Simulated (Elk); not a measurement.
# NaI (Fm-3m) in Elk: settings compared

One crystal, NaI, is run at these levels: PBE, PBEsol, TB-mBJ; tasks: band structure.

All numbers are computed with Elk 11.2.3 (patched build); they aren't measurements. Logs are shortened: lines on timing, memory, paths and dates and some standing lists are left out, and cuts for length are marked.

### 1 The structure

It takes space group Fm-3m (No. 225, cubic). The conventional cell has a = 6.473 Å, b = 6.473 Å, c = 6.473 Å, α = 90.00°, β = 90.00°, γ = 90.00°. Around I (site symmetry m-3m) lie 6 Na at 3.24 Å. Around Na (site symmetry m-3m) lie 6 I at 3.24 Å.

### 2 Band structure, PBE

elk.in reads:

```
tasks
  0
  21

xctype
  20

rgkmax
  8.0

gmaxvr
  14.0

lmaxapw
  9

lmaxo
  8

nrmtscf
  1.5

nempty
  8

epspot
  1e-06

epsengy
  1e-05

maxscl
  120

stype
  3

swidth
  0.001837466

tforce
  .true.

plot1d
  10 80
  0.0 0.0 0.0
  0.5 0.0 0.5
  0.5 0.25 0.75
  0.375 0.375 0.75
  0.0 0.0 0.0
  0.5 0.5 0.5
  0.625 0.25 0.625
  0.5 0.25 0.75
  0.5 0.5 0.5
  0.375 0.375 0.75

sppath
  './'

avec
  0.00000000000 6.11590962974 6.11590962974
  6.11590962974 0.00000000000 6.11590962974
  6.11590962974 6.11590962974 0.00000000000

atoms
  2
  'I.in'
  1
  0.5000000000 0.5000000000 0.5000000000   0.000 0.000 0.000
  'Na.in'
  1
  0.0000000000 0.0000000000 0.0000000000   0.000 0.000 0.000

ngridk
  7 7 7
```

I.in reads:

```
 'I'                                        : spsymb
 'iodine'                                   : spname
  -53.0000                                  : spzn
   231332.6972                              : spmass
  0.274721E-06    2.6000    38.8784    600    : rminsp, rmt, rmaxsp, nrmt
  17                                        : nstsp
   1   0   1   2.00000  T                   : nsp, lsp, ksp, occsp, spcore
   2   0   1   2.00000  T
   2   1   1   2.00000  T
   2   1   2   4.00000  T
   3   0   1   2.00000  T
   3   1   1   2.00000  T
   3   1   2   4.00000  T
   3   2   2   4.00000  T
   3   2   3   6.00000  T
   4   0   1   2.00000  T
   4   1   1   2.00000  T
   4   1   2   4.00000  T
   4   2   2   4.00000  F
   4   2   3   6.00000  F
   5   0   1   2.00000  F
   5   1   1   2.00000  F
   5   1   2   3.00000  F
   1                                        : apword
    0.1500   0  F                           : apwe0, apwdm, apwve
   0                                        : nlx
   5                                        : nlorb
   0   2                                    : lorbl, lorbord
    0.1500   0  F                           : lorbe0, lorbdm, lorbve
    0.1500   1  F
   1   2                                    : lorbl, lorbord
    0.1500   0  F                           : lorbe0, lorbdm, lorbve
    0.1500   1  F
   2   2                                    : lorbl, lorbord
    0.1500   0  F                           : lorbe0, lorbdm, lorbve
    0.1500   1  F
   2   2                                    : lorbl, lorbord
    0.1500   0  F                           : lorbe0, lorbdm, lorbve
   -1.8184   0  T
   0   2                                    : lorbl, lorbord
    0.1500   0  F                           : lorbe0, lorbdm, lorbve
   -0.6456   0  T
```

Na.in reads:

```
 'Na'                                       : spsymb
 'sodium'                                   : spname
  -11.0000                                  : spzn
   41907.78703                              : spmass
  0.603023E-06    2.2000    58.8298    400    : rminsp, rmt, rmaxsp, nrmt
   5                                        : nstsp
   1   0   1   2.00000  T                   : nsp, lsp, ksp, occsp, spcore
   2   0   1   2.00000  F
   2   1   1   2.00000  F
   2   1   2   4.00000  F
   3   0   1   1.00000  F
   1                                        : apword
    0.1500   0  F                           : apwe0, apwdm, apwve
   0                                        : nlx
  5    : nlorb
   0   2                                    : lorbl, lorbord
    0.1500   0  F                           : lorbe0, lorbdm, lorbve
    0.1500   1  F
   1   2                                    : lorbl, lorbord
    0.1500   0  F                           : lorbe0, lorbdm, lorbve
    0.1500   1  F
   0   2                                    : lorbl, lorbord
    0.1500   0  F                           : lorbe0, lorbdm, lorbve
   -2.0701   0  T
   1   2                                    : lorbl, lorbord
    0.1500   0  F                           : lorbe0, lorbdm, lorbve
   -1.0571   0  T
   2   2
    0.3000   0  F
    0.3000   1  F
```

Potentials or basis: APW+lo.

Launch:

```
OMP_NUM_THREADS=2 elk
```

INFO.OUT:

```text
┌─────────────────────────┐
│ Elk code version 11.2.3 │
└─────────────────────────┘

All units are atomic (Hartree, Bohr, etc.)

┌─────────────────────────────────────────────────┐
│ Ground-state run starting from atomic densities │
└─────────────────────────────────────────────────┘

Lattice vectors :
   0.000000000       6.115909630       6.115909630
   6.115909630       0.000000000       6.115909630
   6.115909630       6.115909630       0.000000000

Reciprocal lattice vectors :
 -0.5136754537      0.5136754537      0.5136754537
  0.5136754537     -0.5136754537      0.5136754537
  0.5136754537      0.5136754537     -0.5136754537

Unit cell volume      :    457.5232560
Brillouin zone volume :   0.5421586994

Muffin-tin inner radius fraction :   0.1000000000E-01

Nuclei treated as point charges

Species : 1 (I)
 parameters loaded from : I.in
 name : iodine
 nuclear charge    :   -53.00000000
 electronic charge :    53.00000000
 atomic mass :    231332.6972
 muffin-tin radius :    2.600000000
 number of radial points in muffin-tin :    897
 inner part over the whole radius :   0.9918220294E-02
 number on inner part of muffin-tin    :    646
 approximate nuclear radius :   0.9002358621E-04
 number of mesh points to nuclear radius :    338
 atomic positions (lattice), magnetic fields (Cartesian) :
  1 :   0.00000000  0.00000000  0.00000000    0.00000000  0.00000000  0.00000000

Species : 2 (Na)
 parameters loaded from : Na.in
 name : sodium
 nuclear charge    :   -11.00000000
 electronic charge :    11.00000000
 atomic mass :    41907.78703
 muffin-tin radius :    2.200000000
 number of radial points in muffin-tin :    597
 inner part over the whole radius :   0.9974616093E-02
 number on inner part of muffin-tin    :    420
 approximate nuclear radius :   0.5574345702E-04
 number of mesh points to nuclear radius :    190
 atomic positions (lattice), magnetic fields (Cartesian) :
  1 :   0.50000000  0.50000000  0.50000000    0.00000000  0.00000000  0.00000000

Total number of atoms per unit cell :    2
Total muffin-tin volume :    118.2244147
 ratio of muffin-tin to unit cell volume :   0.2584008860

Spin treatment :
 spin-unpolarised

Number of Bravais lattice symmetries :   48
Number of crystal symmetries         :   48
Crystal has inversion symmetry
Real symmetric eigensolver will be used

k-point grid :      7     7     7
[... 91 lines left out ...]
  species : 2 (Na)
   atom 1                    :    10.00631614     ( -0.3368542525E-06)
 total in muffin-tins        :    61.00670548
 total calculated charge     :    63.99979775
 total charge                :    64.00000000
 error                       :   0.2022533867E-03

┌─────────────────┐
│ Loop number : 2 │
└─────────────────┘

Energies :
 Fermi                       :    -0.31279447894933E-01
 sum of occupied eigenvalues :     -4431.0797641839
 electron kinetic            :      7705.5730685014
 core electron kinetic       :      7467.1745019739
 Coulomb                     :     -14794.037792125
 Coulomb potential           :     -11877.832874655
 nuclear-nuclear             :     -601.06653426295
 electron-nuclear            :     -16515.824562433
 Madelung                    :     -8855.1213547979
 xc potential                :     -258.81995803040
 exchange                    :     -192.83269075719
 correlation                 :     -3.2544106283542
 electron entropic           :    -0.41704133083345E-11
 total energy                :     -7284.5518250096
[... 9 lines left out ...]
Charges :
 core                        :    38.00000000
 valence                     :    26.00000000
 interstitial                :    2.993334793
 muffin-tins (core leakage)
  species : 1 (I)
   atom 1                    :    51.00028429     (  0.2004571858E-03)
  species : 2 (Na)
   atom 1                    :    10.00638091     ( -0.3368542489E-06)
 total in muffin-tins        :    61.00666521
 total calculated charge     :    63.99979775
 total charge                :    64.00000000
 error                       :   0.2022469765E-03

RMS change in Kohn-Sham potential (target) :   0.5294066819     (  0.1000000000E-05)
Absolute change in total energy (target)   :    2.616600388     (  0.1000000000E-04)

[... 12 loops left out; their totals and residuals stand in TOTENERGY.OUT and RMSDVS.OUT ...]

┌──────────────────┐
│ Loop number : 15 │
└──────────────────┘

Energies :
 Fermi                       :     0.63567608907458E-01
 sum of occupied eigenvalues :     -4424.9347042715
 electron kinetic            :      7708.0427869210
 core electron kinetic       :      7468.4944345056
 Coulomb                     :     -14793.562125112
 Coulomb potential           :     -11877.243271180
 nuclear-nuclear             :     -601.06653426295
 electron-nuclear            :     -16515.238626526
 Madelung                    :     -8854.9404895216
 xc potential                :     -255.73422001201
 exchange                    :     -192.82251352673
 correlation                 :     -3.2542558943542
 electron entropic           :    -0.41697543473293E-11
 total energy                :     -7281.5961076120
[... 9 lines left out ...]
Charges :
 core                        :    38.00000000
 valence                     :    26.00000000
 interstitial                :    2.992231892
 muffin-tins (core leakage)
  species : 1 (I)
   atom 1                    :    50.99417057     (  0.1997870050E-03)
  species : 2 (Na)
   atom 1                    :    10.01359754     ( -0.3368542520E-06)
 total in muffin-tins        :    61.00776811
 total calculated charge     :    63.99979865
 total charge                :    64.00000000
 error                       :   0.2013456428E-03

RMS change in Kohn-Sham potential (target) :   0.1160504925E-07 (  0.1000000000E-05)
Absolute change in total energy (target)   :   0.9942787983E-05 (  0.1000000000E-04)

Convergence targets achieved

┌──────────────────┐
│ Loop number : 16 │
└──────────────────┘

Energies :
 Fermi                       :     0.63567608806014E-01
 sum of occupied eigenvalues :     -4424.9347043598
 electron kinetic            :      7708.0427869881
 core electron kinetic       :      7468.4944343619
 Coulomb                     :     -14793.562125073
 Coulomb potential           :     -11877.243271080
 nuclear-nuclear             :     -601.06653426295
 electron-nuclear            :     -16515.238626551
 Madelung                    :     -8854.9404895335
 xc potential                :     -255.73422026814
 exchange                    :     -192.82251352657
 correlation                 :     -3.2542558946811
 electron entropic           :    -0.41697535701072E-11
 total energy                :     -7281.5961075066
[... 9 lines left out ...]
Charges :
 core                        :    38.00000000
 valence                     :    26.00000000
 interstitial                :    2.992231907
 muffin-tins (core leakage)
  species : 1 (I)
   atom 1                    :    50.99417055     (  0.1997870040E-03)
  species : 2 (Na)
   atom 1                    :    10.01359754     ( -0.3368542552E-06)
 total in muffin-tins        :    61.00776809
 total calculated charge     :    63.99979865
 total charge                :    64.00000000
 error                       :   0.2013456417E-03

┌──────────────────────────────┐
│ Self-consistent loop stopped │
└──────────────────────────────┘

Warning : core states of species 1 leak from the muffin-tin :   0.1997870040E-03

Wrote STATE.OUT

Warning : forces can be off the total's slope at a low rgkmax or by a GGA

Forces :
 species :    1 (I)
  atom :    1
   Hellmann-Feynman          :    -0.00000000   -0.00000000    0.00000000
   IBS                       :     0.00000000    0.00000000   -0.00000000
   total force               :     0.00000000    0.00000000   -0.00000000
   total magnitude           :     0.00000000
 species :    2 (Na)
  atom :    1
   Hellmann-Feynman          :     0.00000000    0.00000000   -0.00000000
   IBS                       :    -0.00000000   -0.00000000    0.00000000
   total force               :    -0.00000000   -0.00000000    0.00000000
   total magnitude           :     0.00000000
```

It took 14 s on 2 threads of Arm Neoverse V1, shared host; peak memory 0.11 GiB.

What came out:

```
Free energy             : -198142.3242 eV
Band gap on the k mesh  : 3.65 eV, direct
Band gap along the path : 3.65 eV, direct
```

Levels at the corners of the path, in eV from the valence-band top:
```csv
point,band 10,band 11,band 12,band 13,band 14,band 15,band 16,band 17
Γ,-11.02,0.00,0.00,0.00,3.65,7.97,7.97,7.97
X,-10.63,-1.90,-0.74,-0.74,4.50,5.58,9.88,11.32
W,-10.62,-1.40,-1.40,-0.93,5.83,7.51,7.51,7.93
K,-10.63,-1.63,-1.34,-0.60,5.22,6.70,8.72,9.24
Γ,-11.02,0.00,0.00,0.00,3.65,7.97,7.97,7.97
L,-10.71,-2.17,-0.28,-0.28,5.11,7.47,7.47,8.73
U,-10.63,-1.63,-1.34,-0.60,5.22,6.70,8.72,9.24
W,-10.62,-1.40,-1.40,-0.93,5.83,7.51,7.51,7.93
L,-10.71,-2.17,-0.28,-0.28,5.11,7.47,7.47,8.73
K,-10.63,-1.63,-1.34,-0.60,5.22,6.70,8.72,9.24
```

Caveat: spin-orbit coupling is left out, which moves the levels of the heavy elements; some core charge leaks from the spheres.

### 3 Band structure, PBEsol

elk.in, as its differences from that of step 2:

```diff
@@ -5,3 +5,3 @@
 xctype
-  20
+  22
```

I.in is that of step 2.

Na.in is that of step 2.

Potentials or basis: APW+lo.

Launch:

```
OMP_NUM_THREADS=2 elk
```

It took 14 s on 2 threads of Arm Neoverse V1, shared host; peak memory 0.11 GiB.

The run converged. Its results:

| Item | Value |
| --- | --- |
| Free energy | -198051.0741 eV |
| Band gap on the k mesh | 3.51 eV, direct |
| Band gap along the path | 3.51 eV, direct |

Levels at the corners of the path, in eV from the valence-band top:
```
point  band 10  band 11  band 12  band 13  band 14  band 15  band 16  band 17
    Γ   -11.07     0.00     0.00     0.00     3.51     7.88     7.88     7.88
    X   -10.68    -1.93    -0.75    -0.75     4.44     5.44     9.72    11.20
    W   -10.67    -1.43    -1.43    -0.94     5.79     7.38     7.38     7.83
    K   -10.68    -1.67    -1.36    -0.61     5.15     6.60     8.58     9.18
    Γ   -11.07     0.00     0.00     0.00     3.51     7.88     7.88     7.88
    L   -10.75    -2.21    -0.28    -0.28     4.96     7.40     7.40     8.69
    U   -10.68    -1.67    -1.36    -0.61     5.15     6.60     8.58     9.18
    W   -10.67    -1.43    -1.43    -0.94     5.79     7.38     7.38     7.83
    L   -10.75    -2.21    -0.28    -0.28     4.96     7.40     7.40     8.69
    K   -10.68    -1.67    -1.36    -0.61     5.15     6.60     8.58     9.18
```

Caveat: spin-orbit coupling is left out, which moves the levels of the heavy elements; some core charge leaks from the spheres. A hybrid or GW would open this gap; PBEsol tends to underestimate it.

### 4 Band structure, TB-mBJ

elk.in, as its differences from that of step 3:

```diff
@@ -5,3 +5,3 @@
 xctype
-  22
+  100 208 12
 
@@ -25,5 +25,2 @@
 
-epspot
-  1e-06
-
 epsengy
@@ -40,3 +37,9 @@
 
-tforce
+mixtype
+  1
+
+beta0
+  0.15
+
+metagga
   .true.
```

I.in is that of step 3.

Na.in is that of step 3.

Launch:

```
OMP_NUM_THREADS=2 elk
```

It took 74 s on 2 threads of Arm Neoverse V1, shared host; peak memory 0.18 GiB.

It converged, with:

* Band gap on the k mesh: 5.51 eV, direct
* Band gap along the path: 5.51 eV, direct

Levels at the corners of the path, in eV from the valence-band top:
```csv
point,band 9,band 10,band 11,band 12,band 13,band 14,band 15,band 16,band 17,band 18
Γ,-22.98,-10.70,0.00,0.00,0.00,5.51,8.68,8.68,8.68,10.32
X,-22.98,-10.34,-1.62,-0.64,-0.64,6.19,6.55,11.34,12.04,13.06
W,-22.98,-10.34,-1.19,-1.19,-0.74,7.38,8.42,8.42,9.23,13.42
K,-22.98,-10.34,-1.39,-1.10,-0.52,6.69,7.78,9.75,10.30,11.57
Γ,-22.98,-10.70,0.00,0.00,0.00,5.51,8.68,8.68,8.68,10.32
L,-22.98,-10.42,-1.79,-0.25,-0.25,6.38,8.46,8.46,10.76,11.92
U,-22.98,-10.34,-1.39,-1.10,-0.52,6.69,7.78,9.75,10.30,11.57
W,-22.98,-10.34,-1.19,-1.19,-0.74,7.38,8.42,8.42,9.23,13.42
L,-22.98,-10.42,-1.79,-0.25,-0.25,6.38,8.46,8.46,10.76,11.92
K,-22.98,-10.34,-1.39,-1.10,-0.52,6.69,7.78,9.75,10.30,11.57
```

Caveat: this is a model potential without an energy functional, so only levels have meaning; spin-orbit coupling is left out, which moves the levels of the heavy elements; some core charge leaks from the spheres.

### 5 The runs side by side

| level | epspot | tforce | mixtype | beta0 | metagga | gap on the mesh (eV) |
| --- | --- | --- | --- | --- | --- | --- |
| PBE | 1e-06 | yes | - | - | - | 3.65 |
| PBEsol | 1e-06 | yes | - | - | - | 3.51 |
| TB-mBJ | - | - | 1 | 0.15 | yes | 5.51 |

Alike in all rows: task band structure; potentials or basis APW+lo; no spin polarisation; cell as given; k mesh 7 × 7 × 7; smearing fermi-dirac 0.05 eV; rgkmax 8.

On the cell as given the gap runs from 3.51 eV (PBEsol) to 5.51 eV (TB-mBJ).

Caveats: spin-orbit coupling is left out, which moves the levels of the heavy elements; some core charge leaks from the spheres; this is a model potential without an energy functional, so only levels have meaning (some runs).

Compare energies only between runs with the same functional and basis.
